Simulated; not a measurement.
# Mn3Si (Fm-3m): further runs

The runs below take Mn3Si through single point, with PBE.

All numbers are computed with an electronic-structure code; they aren't measurements. Logs are shortened: lines on timing, memory, paths and dates and some standing lists are left out, and cuts for length are marked.

### 1 The crystal as given

It takes space group Fm-3m (No. 225, cubic). Conventional cell: a = 5.722 Å, b = 5.722 Å, c = 5.722 Å, α = 90.00°, β = 90.00°, γ = 90.00°. Around Mn (site symmetry -43m) lie 4 Mn at 2.48 Å and 4 Si at 2.48 Å. Mn (site symmetry m-3m) has 8 Mn at 2.48 Å as nearest neighbours. Si (site symmetry m-3m) is surrounded by 8 Mn at 2.48 Å.

### 2 Single point, PBE

input.yaml

```yaml
crystal:
  lattice:
    - [0.0, 2.861, 2.861]
    - [2.861, 0.0, 2.861]
    - [2.861, 2.861, 0.0]
  atoms:
    - { symbol: Mn, position: [0.75, 0.75, 0.75] }
    - { symbol: Mn, position: [0.25, 0.25, 0.25] }
    - { symbol: Mn, position: [0.5, 0.5, 0.5] }
    - { symbol: Si, position: [0.0, 0.0, 0.0] }
hamiltonian:
  xc: pbe
  pseudopotentials: { kind: paw }
kpoints:
  mp_grid: { grid: [8, 8, 8] }
scf:
  occupations: { method: fermi_dirac, width: 0.05 }
output:
  forces: true
  stress: true
  eigenvalues: true
```

Potentials or basis: built-in PAW.

Command:

```sh
$ dft run input.yaml --threads 2 --pin off --max-ram 5632MiB --backend cpu --events-out ev --progress --plain --runs-dir out
```

What it wrote:

```text
Warning: RAYON_NUM_THREADS=2 ignored (pool sized by the plan → 2); use --threads N
Engine: dft, aarch64-unknown-linux-gnu
Pseudopotentials: kind: paw
Pseudopotential: Mn, paw, valence charge 15, recommended cutoff 420 eV (normal), Mn.paw
Pseudopotential: Si, paw, valence charge 4, recommended cutoff 420 eV (normal), Si.paw
Functional definition: PBE
  parameter kappa = 0.804
  parameter beta = 0.06672455060314922
  exchange = pbe_x(kappa = kappa, mu = beta*pi^2/3)
  correlation = pbe_c(beta = beta)
Crystal: 4 atoms, lattice volume = 46.836 Å³
Basis set: ecut = 420 eV, 941 PW (Γ), exchange–correlation on 60×60×60 points (8 copies of the dense FFT grid, shifted against one another)
Bands: 30, of which v1, the nominal top of the filled ones, is band 25 counted from 1 (24 counted from 0)
Symmetry: 48 space group operations
Space group: Fm-3m (ITA 225), of the structure as read, at distance tolerance 3.6e-5 Å
k-points: 29 of 512
Non-local potential: Mn, projectors of the file, l = 0: 3, l = 1: 2, l = 2: 3, l = 3: 1
Non-local potential: Si, projectors of the file, l = 0: 2, l = 1: 2, l = 2: 2
PAW form: soft (Blöchl's): semilocal exchange-correlation on the pseudo side does not see the compensation charge
PAW one-centre angular grid: Mn, 590 points (default); XC on 64 Gauss nodes
PAW one-centre angular grid: Si, 110 points (default); XC on 64 Gauss nodes
Initial density: superposition of atomic densities (neutral atoms: chi_scale 0, normalization atom), corrected by the library's trained network
Initial wavefunctions: pseudopotential atomic-orbital guess
Functional: x = pbe(κ = 0.804, μ = 0.2195149727645171), c = pbe(β = 0.06672455060314922)
SCF iter   1: F=—  HF=-12333.010165 eV  |F-HF|=—  |Δ(HF+E_count)|=         —  Δρ=2.88e-2  dr2=4.01e-1  ethr=1.77e-3  ⟨swp⟩=5.7  Hψ=3283  notcnv=0
preconditioner: auto → Kerker (q_TF=auto, 2.749 Å⁻¹)  [metal: Δε(μ)=0.007 eV  Ē_g=3.967 eV  σ=0.050 eV  W_gap=0.03  n_scr=14 (ndim 8)  ℏωp=27.1 eV  f_vac=0.000  D(μ)=6.28/eV (n_scr^D=112)]
SCF iter   2: F=—  HF=-12333.000255 eV  |F-HF|=—  |Δ(HF+E_count)|=   9.91e-3  Δρ=1.33e-2  dr2=9.13e-2  ethr=8.19e-4  ⟨swp⟩=1.9  Hψ=1187  notcnv=0
SCF iter   3: F=—  HF=-12332.997684 eV  |F-HF|=—  |Δ(HF+E_count)|=   2.57e-3  Δρ=8.80e-4  dr2=2.20e-4  ethr=1.86e-4  ⟨swp⟩=2.0  Hψ=976  notcnv=0
SCF iter   4: F=—  HF=-12332.997651 eV  |F-HF|=—  |Δ(HF+E_count)|=   3.32e-5  Δρ=4.23e-4  dr2=3.12e-5  ethr=4.49e-7  ⟨swp⟩=2.0  Hψ=1590  notcnv=0
SCF iter   5: F=—  HF=-12332.997669 eV  |F-HF|=—  |Δ(HF+E_count)|=   1.77e-5  Δρ=4.82e-5  dr2=3.18e-7  ethr=6.37e-8  ⟨swp⟩=2.0  Hψ=1497  notcnv=0
SCF iter   6: F=—  HF=-12332.997669 eV  |F-HF|=—  |Δ(HF+E_count)|=   6.62e-8  Δρ=2.18e-5  dr2=1.74e-7  ethr=2.04e-10  ⟨swp⟩=5.7  Hψ=3727  notcnv=0
SCF iter   7: F=-12332.997669 eV  HF=-12332.997669 eV  |F-HF|=3.92e-8  |Δ(HF+E_count)|=   2.39e-9  Δρ=9.16e-6  dr2=4.67e-8  ethr=2.04e-10  ⟨swp⟩=3.9  Hψ=2443  notcnv=0
SCF 1 converged in 7 iterations: F = -12332.997669 eV  dr2 = 4.67e-8
SCF converged after 7 iterations
Free energy (F): -12332.997669 eV
Harris-Foulkes:  -12332.997669 eV  (|F-HF|=3.92e-8)
Internal energy: -12332.938804 eV  (E = F + TS)
E sigma→0 (E₀):  -12332.968236 eV
Entropy (-TS):   -0.058865 eV (-14.716 meV/atom)
Fermi energy:    17.270664 eV
--- Per-component energies (eV) ---
  E_band       = -565.429461
  E_kinetic    = 966.569446
  E_local      = -5732.781303  (includes V_loc(G=0)·N_el)
  E_nonlocal   = 737.994057
  E_hartree    = 2421.310349
  E_xc         = -401.471081
  E_vxc        = -490.538178  (∫ρ·V_xc dr)
  E_paw        = -4406.292818  (= ΣΔE_a)
  E_vpaw       = -889.295642  (= ΣTr[D̂ρ^β])
  E_aug_tail   = -0.000021  (compensation charges beyond the density's cutoff)
  E_ewald      = -5918.267432
  E_smearing   = -0.058865  (= −TS)
  E_closure    = -0.000000  (closes the sum)
  Σ components = -12332.997669   (vs F -12332.997669, Δ=0.00e0)
--- Forces (eV/Å), atoms counted from 1 ---
  atom   1  Mn     0.00000000     0.00000000     0.00000000
  atom   2  Mn    -0.00000000    -0.00000000     0.00000000
  atom   3  Mn     0.00000000    -0.00000000    -0.00000000
  atom   4  Si    -0.00000000    -0.00000000    -0.00000000
  max |Σ_I F_I| component: 2.31e-17 eV/Å
--- Stress (GPa, compression-positive) ---
      -17.453161      -0.000000       0.000000
        0.000000     -17.453161       0.000000
       -0.000000       0.000000     -17.453161
  P = ⅓ Tr σ = -17.4532 GPa (-174.532 kbar)
--- Band table (eV; the first three rows and the last of 29) ---
  k-point 0: bands = ["-62.3000", "-61.7362", "-61.7195", "-31.0786", "-31.0786", "-31.0786", "-30.5522", "-30.5522", "-30.5522", "-30.4348", "-30.4348", "-30.4348", "6.1740", "13.4076", "13.4076", "13.4076", "13.6843", "13.6843", "15.1560", "15.1560", "15.1560", "17.5639", "17.5639", "17.5639", "17.7306", "17.7306", "18.2600", "18.2600", "20.7735", "21.7158"]
  k-point 1: bands = ["-62.2990", "-61.7362", "-61.7205", "-31.0814", "-31.0814", "-31.0796", "-30.5471", "-30.5471", "-30.5411", "-30.4458", "-30.4371", "-30.4371", "6.3795", "13.1510", "13.2462", "13.2462", "14.0108", "14.0108", "15.0686", "15.1326", "15.1326", "17.2836", "17.3865", "17.3865", "17.7052", "17.7052", "18.2547", "18.2547", "20.6755", "21.6780"]
  k-point 2: bands = ["-62.2965", "-61.7360", "-61.7233", "-31.0880", "-31.0880", "-31.0804", "-30.5342", "-30.5342", "-30.5155", "-30.4730", "-30.4436", "-30.4436", "6.9612", "12.4293", "13.1484", "13.1484", "14.5217", "14.5217", "14.8137", "15.1148", "15.1148", "16.9297", "16.9851", "16.9851", "17.6674", "17.6674", "18.1471", "18.1471", "19.7441", "21.3322"]
  k-point 28: bands = ["-62.2906", "-61.7326", "-61.7326", "-31.1220", "-31.0826", "-31.0826", "-30.5679", "-30.4894", "-30.4735", "-30.4735", "-30.4575", "-30.4575", "8.7952", "12.0608", "12.0608", "13.1742", "14.1757", "15.0913", "15.0913", "15.1943", "15.9691", "15.9691", "16.3929", "16.9221", "17.1382", "17.3308", "17.6276", "17.6276", "18.5395", "18.5804"]
```

It took 1.5 s on 2 threads of Arm Neoverse V1, shared host; peak memory 0.34 GiB.

What came out:

```
Free energy            : -12332.9977 eV
Pressure               : -17.5 GPa
Band gap on the k mesh : none (metal or under the smearing width)
```

Spin polarisation is off, so any magnetic state and its effect on volume and gap are missing.

### 3 Single point, PBE, collinear spin, ferromagnetic start

input.yaml

```yaml
crystal:
  lattice:
    - [0.0, 2.861, 2.861]
    - [2.861, 0.0, 2.861]
    - [2.861, 2.861, 0.0]
  atoms:
    - { symbol: Mn, position: [0.75, 0.75, 0.75], spin: 4.0 }
    - { symbol: Mn, position: [0.25, 0.25, 0.25], spin: 4.0 }
    - { symbol: Mn, position: [0.5, 0.5, 0.5], spin: 4.0 }
    - { symbol: Si, position: [0.0, 0.0, 0.0] }
hamiltonian:
  xc: pbe
  pseudopotentials: { kind: paw }
magnetization:
  spin_polarized: true
kpoints:
  mp_grid: { grid: [8, 8, 8] }
scf:
  occupations: { method: fermi_dirac, width: 0.05 }
output:
  forces: true
  stress: true
  eigenvalues: true
```

Potentials or basis: built-in PAW.

Command:

```sh
$ dft run input.yaml --threads 2 --pin off --max-ram 5632MiB --backend cpu --events-out ev --progress --plain --runs-dir out
```

Wall time 7.3 s (2 threads of Arm Neoverse V1, shared host); peak memory 0.42 GiB.

It converged, with:

```
Free energy            : -12333.5733 eV
Pressure               : -8.1 GPa
Band gap on the k mesh : none (metal or under the smearing width)
Net moment             : 1.01 μB per cell
Absolute moment        : 4.57 μB per cell
Site moments           : Mn -0.84, +2.59; Si +0.04 μB
```

Levels at points of the mesh, in eV from the Fermi level:
Spin up:
```tsv
k point	band 22	band 23	band 24	band 25	band 26	band 27	band 28	band 29
(0.00, 0.00, 0.00)	-0.15	-0.15	0.78	0.78	0.78	1.26	1.26	3.39
(0.00, 0.00, -0.50)	-0.51	-0.46	-0.46	-0.30	-0.30	0.55	0.55	0.81
(0.00, -0.50, -0.50)	-1.64	-1.06	-0.15	-0.15	0.15	0.82	0.87	0.87
```
Spin down:
```csv
k point,band 22,band 23,band 24,band 25,band 26,band 27
"(0.00, 0.00, 0.00)",0.01,0.01,0.01,0.77,0.77,1.91
"(0.00, 0.00, -0.50)",-1.22,-1.20,-1.20,0.93,0.93,1.46
"(0.00, -0.50, -0.50)",-0.86,-0.86,-0.23,0.61,0.72,0.90
```

Caveat: the starting moments weren't kept.

### 4 Single point, PBE, collinear spin, antiferromagnetic start

input.yaml: that of step 3 with these lines changed.

```diff
@@ -7,3 +7,3 @@
     - { symbol: Mn, position: [0.75, 0.75, 0.75], spin: 4.0 }
-    - { symbol: Mn, position: [0.25, 0.25, 0.25], spin: 4.0 }
+    - { symbol: Mn, position: [0.25, 0.25, 0.25], spin: -4.0 }
     - { symbol: Mn, position: [0.5, 0.5, 0.5], spin: 4.0 }
```

Command:

```sh
$ dft run input.yaml --threads 2 --pin off --max-ram 5632MiB --backend cpu --events-out ev --progress --plain --runs-dir out
```

Wall time 14 s (2 threads of Arm Neoverse V1, shared host); peak memory 0.43 GiB.

Results (log left out):

- Free energy: -12333.5733 eV
- Pressure: -8.1 GPa
- Band gap on the k mesh: none (metal or under the smearing width)
- Net moment: 1.01 μB per cell
- Absolute moment: 4.57 μB per cell
- Site moments: Mn -0.84, +2.59; Si +0.04 μB

Levels at points of the mesh, in eV from the Fermi level:
Spin up:
| k point | band 23 | band 24 | band 25 | band 26 | band 27 | band 28 |
| --- | --- | --- | --- | --- | --- | --- |
| (0.00, 0.00, 0.00) | -0.15 | 0.78 | 0.78 | 0.78 | 1.26 | 1.26 |
| (0.00, 0.00, -0.50) | -0.46 | -0.46 | -0.30 | -0.30 | 0.55 | 0.55 |
| (0.00, -0.50, -0.50) | -1.06 | -0.15 | -0.15 | 0.15 | 0.82 | 0.87 |
Spin down:
```csv
k point,band 21,band 22,band 23,band 24,band 25,band 26,band 27,band 28
"(0.00, 0.00, 0.00)",-1.39,0.01,0.01,0.01,0.77,0.77,1.91,1.91
"(0.00, 0.00, -0.50)",-1.95,-1.22,-1.20,-1.20,0.93,0.93,1.46,1.72
"(0.00, -0.50, -0.50)",-1.99,-0.86,-0.86,-0.23,0.61,0.72,0.90,1.19
```

Caveat: the starting moments weren't kept.

### 5 Single point, PBE, collinear spin, ferrimagnetic start

input.yaml: that of step 4 with these lines changed.

```diff
@@ -7,3 +7,3 @@
     - { symbol: Mn, position: [0.75, 0.75, 0.75], spin: 4.0 }
-    - { symbol: Mn, position: [0.25, 0.25, 0.25], spin: -4.0 }
+    - { symbol: Mn, position: [0.25, 0.25, 0.25], spin: -2.0 }
     - { symbol: Mn, position: [0.5, 0.5, 0.5], spin: 4.0 }
```

Command:

```sh
$ dft run input.yaml --threads 2 --pin off --max-ram 5632MiB --backend cpu --events-out ev --progress --plain --runs-dir out
```

It took 13 s on 2 threads of Arm Neoverse V1, shared host; peak memory 0.44 GiB.

Results (log left out):

* Free energy: -12333.5733 eV
* Pressure: -8.1 GPa
* Band gap on the k mesh: none (metal or under the smearing width)
* Net moment: 1.01 μB per cell
* Absolute moment: 4.57 μB per cell
* Site moments: Mn -0.84, +2.59; Si +0.04 μB

Levels at points of the mesh, in eV from the Fermi level:
Spin up:
| k point | band 22 | band 23 | band 24 | band 25 | band 26 | band 27 | band 28 | band 29 |
| --- | --- | --- | --- | --- | --- | --- | --- | --- |
| (0.00, 0.00, 0.00) | -0.15 | -0.15 | 0.78 | 0.78 | 0.78 | 1.26 | 1.26 | 3.39 |
| (0.00, 0.00, -0.50) | -0.51 | -0.46 | -0.46 | -0.30 | -0.30 | 0.55 | 0.55 | 0.81 |
| (0.00, -0.50, -0.50) | -1.64 | -1.06 | -0.15 | -0.15 | 0.15 | 0.82 | 0.87 | 0.87 |
Spin down:
```
             k point  band 21  band 22  band 23  band 24  band 25  band 26  band 27  band 28
  (0.00, 0.00, 0.00)    -1.39     0.01     0.01     0.01     0.77     0.77     1.91     1.91
 (0.00, 0.00, -0.50)    -1.95    -1.22    -1.20    -1.20     0.93     0.93     1.46     1.72
(0.00, -0.50, -0.50)    -1.99    -0.86    -0.86    -0.23     0.61     0.72     0.90     1.19
```

Caveat: the starting moments weren't kept.

### 6 Overview

| spin | gap on the mesh (eV) | pressure (GPa) | moment (μB) |
| --- | --- | --- | --- |
| off | none | -17.5 | - |
| collinear, ferromagnetic start | none | -8.1 | 1.01 |
| collinear, antiferromagnetic start | none | -8.1 | 1.01 |
| collinear, ferrimagnetic start | none | -8.1 | 1.01 |

Alike in all rows: task single point; level PBE; potentials or basis built-in PAW; cell as given; k mesh 8 × 8 × 8; cutoff (eV) 420; smearing fermi-dirac 0.05 eV.

Every run on the cell as given and a fine mesh finds a metal.

Caveats: the starting moments weren't kept (some runs).

Absolute energies hang on the potentials; compare differences alone.
